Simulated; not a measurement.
# From a trial cell to the properties of EuN in the rocksalt structure

**What was measured.** A cell as deposited of cubic EuN (space group Fm-3m), temperature not stated, from the Crystallography Open Database (1963), has a = 5.014 Å and 15.76 Å³/atom.

Method: PBE+U (U_eff = 6 eV on Eu 4f), scalar-relativistic; collinear spin; PAW, 420 eV, Γ-centred 10×10×10 mesh, 0.05 eV Gaussian smearing. The datasets are the program's generated set soft_2.

The start was a prototype's sites filled with these elements; the Crystallography Open Database holds the compound in this structure.

The start, 1 % over the database's volume:

```
Eu N
1.0
     0.00000    2.51533    2.51533
     2.51533    0.00000    2.51533
     2.51533    2.51533    0.00000
Eu N
1 1
Direct
  0.50000 0.50000 0.50000
  0.00000 0.00000 0.00000
```

Moments typed, the run going on from the state of an earlier one (μB, in the order of the atoms): 6.0, 0.0.

The runs in order:

| run | level | k-mesh | kind | V (Å³/atom) | P (GPa) | E − E(final) (meV/atom) | gap on the mesh (eV) | largest moment (μB) |
| --- | --- | --- | --- | --- | --- | --- | --- | --- |
| 1 | PBE+U | 10×10×10 | fixed cell | 15.91 | 0.1 | 0.0 | metal | 5.96 |
| 2 | PBE+U | 10×10×10 | fixed cell | 15.98 | -0.5 | 0.1 | metal | 5.96 |
| 3 | PBE+U | 10×10×10 | fixed cell | 15.92 | 0.0 | 0.0 | metal | 5.96 |

The cell is relaxed to zero pressure at this level.

The final structure (symmetry read at 0.01 Å). It takes space group Fm-3m (No. 225, cubic). Conventional cell: a = 5.032 Å, b = 5.032 Å, c = 5.032 Å, α = 90.00°, β = 90.00°, γ = 90.00°. Eu (site symmetry m-3m) is surrounded by 6 N at 2.52 Å. Around N (site symmetry m-3m) lie 6 Eu at 2.52 Å. (Shells end 15 % past the nearest neighbour.)

```json
{"atom": "Eu", "site": "4b", "symmetry": "m-3m", "x": "0.5000", "y": "0.0000", "z": "0.0000"}
{"atom": "N", "site": "4a", "symmetry": "m-3m", "x": "0.0000", "y": "0.0000", "z": "0.0000"}
```

The electronic state has lower symmetry than the lattice and leaves a non-hydrostatic stress of up to 0.6 GPa in this cell.

Of 4 converged starts of the open shells, 3 reached the lowest state found; the highest ended 186 meV/atom above it. Among 5 magnetic starts the lowest energy, to 0.5 meV/atom, came from: ferromagnetic; small parallel starting moments. The next state (antiferromagnetic, doubled cell, propagation vector (0, 0, 1/2)) lies 1.9 meV/atom higher. At the final geometry the gap, band path included, is zero (metallic) and the site spin moments are Eu 5.96; N -0.17 μB. The equation of state gives B0 = 142 GPa. The runs in the table took roughly 0.9 core-minutes.

**Why it comes out so.**

Formal charges Eu³⁺, N³⁻ leave Eu³⁺ with an open 4f⁶ shell. The run still finds no gap: within 0.1 eV of the Fermi level the projected states are 59 % N 2p, 24 % Eu 5d, 16 % Eu 4f.

Bader charges against formal ones: Eu +1.75 (+3), N −1.75 (−3). The cations give up 58 % of the formal charge; Bader charges stay under formal ones because the anions' density reaches into the cations' basins, the more so the higher the formal charge and the softer the anion.

**Against experiment.** PBE+U gives 5.032 Å and 15.92 Å³/atom, +1.1 % in volume (+0.3 % in length) from the database's cell. PBE tends to overestimate volumes, and a Hubbard U, which takes the open shell out of the bonding, usually adds to that.

With a Hubbard U or exact exchange the result depends on the state in which the open shell ends, and a lower one can't be excluded. No spin–orbit coupling, a notable omission for heavy elements. The order of the orbitals lowers the symmetry, along an axis that is one of several equivalent ones. Site moments are of spin, integrated over atomic spheres. For an f⁶ shell, the formal count of Eu here, Hund's rules give L = S = 3 and J = 0, a non-magnetic ion. Spin-polarised DFT, with or without U, favours a large spin moment instead, a known failure, so moments and magnetic energies here aren't predictions.
